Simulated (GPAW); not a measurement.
Crystal: GdRh.

```
CELL_PARAMETERS angstrom
3.43500 0.00000 0.00000
0.00000 3.43500 0.00000
0.00000 0.00000 3.43500
ATOMIC_POSITIONS crystal
Gd 0.00000 0.00000 0.00000
Rh 0.50000 0.50000 0.50000
```

* Program: GPAW 26.7.0
* Task: single point
* Functional: PBE
* Potentials or basis: GPAW PAW data sets (gpaw-data 1.2.1)
* Cutoff: 800 eV
* Basis: pw
* k mesh: 8 × 8 × 8
* Occupations: fermi-dirac, width 0.05 eV
* Spin: collinear spin, ferromagnetic start
* Starting moments: [7.0, 0.6] μB

On this cell: pressure 3.5 GPa; largest force zero by symmetry; net moment 7.01 μB per cell; site moments Gd +6.86; Rh -0.10 μB; band gap on the k mesh none (metal or under the smearing width).

The same run follows on a disturbed copy (atoms moved at random, drawn with an rms of 0.05 Å):

```xyz
2
Lattice="3.4350 0.0000 0.0000 0.0000 3.4350 0.0000 0.0000 0.0000 3.4350" Properties=species:S:1:pos:R:3 pbc="T T T"
Gd    0.0036    0.0367   -0.0257
Rh    1.7383    1.7183    1.7166
```

Question: What does the disturbed cell give?

Answer: The energy (extrapolated to zero smearing) moves by +1.9 meV/atom; pressure 3.5 GPa; largest force 0.159 eV/Å; net moment 7.01 μB per cell; site moments Gd +6.86; Rh -0.10 μB; band gap on the k mesh none (metal or under the smearing width).

Forces in eV/Å, atoms in the order of the input:
```
Gd   0.058 -0.121  0.084
Rh  -0.058  0.121 -0.084
```

Caveats: one-centre terms of the f shell are cut off; spin-orbit coupling is left out, which moves the levels of the heavy elements; without U or exact exchange the f levels are misplaced, which can shift volumes.

Run times: of two timed runs behind this (PBE single point; inputs of 2 atoms), the shorter needed 2.6 min of wall time and the longer 8.5 min, on one thread of AMD EPYC 9R45 (Zen 5) or Intel Xeon Platinum 8375C (Ice Lake). The hosts were shared with other jobs, which can slow a run.
